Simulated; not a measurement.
**CaGaSiH, a database entry at a rescaled volume**

```xyz
4
Lattice="4.0754 0.0000 0.0000 -2.0377 3.5294 0.0000 0.0000 0.0000 4.7445" Properties=species:S:1:pos:R:3 pbc="T T T"
H     2.0379    1.1763    4.3886
Si   -0.0002    2.3530    2.0577
Ga    2.0379    1.1763    2.6417
Ca    0.0000    0.0000    0.0000
```

The numbers come from plane-wave PAW DFT: PBE, no spin polarisation, 420 eV, 7×7×6 Γ-centred k points, gaussian occupations (width 0.0142 eV). Nothing was relaxed.

(1) What is the band gap?

(2) Is it stable against the elements?

(3) Is the cell too large or too small?

(4) Describe some of the short contacts.

Origin: a database entry at a rescaled volume.

## Answers

(1) The gap is 0.25 eV, indirect (the least direct gap found is 1.32 eV).

(2) -0.37 eV an atom against the elements' usual phases (free molecules for gases, crystals otherwise, with no correction for O₂ or N₂), so it is bound against them; other compounds may still compete. Relaxing would lower it.

(3) The pressure is 0.8 GPa (compression positive), so with the atoms held at these fractions the cell would first expand.

(4) H–Ga at 1.75 Å: least valence density 0.53 e/Å³ and ELF 0.42 there. Ca–H at 2.38 Å: least valence density 0.14 e/Å³ and ELF 0.07 there, a closed-shell (ionic or weak) contact. Both are smooth PAW fields, read partly inside the augmentation spheres.

Time and hardware: the run behind this (4 atoms in its input) took 40 s (wall time) on one thread (processor not recorded). The program was a development build.
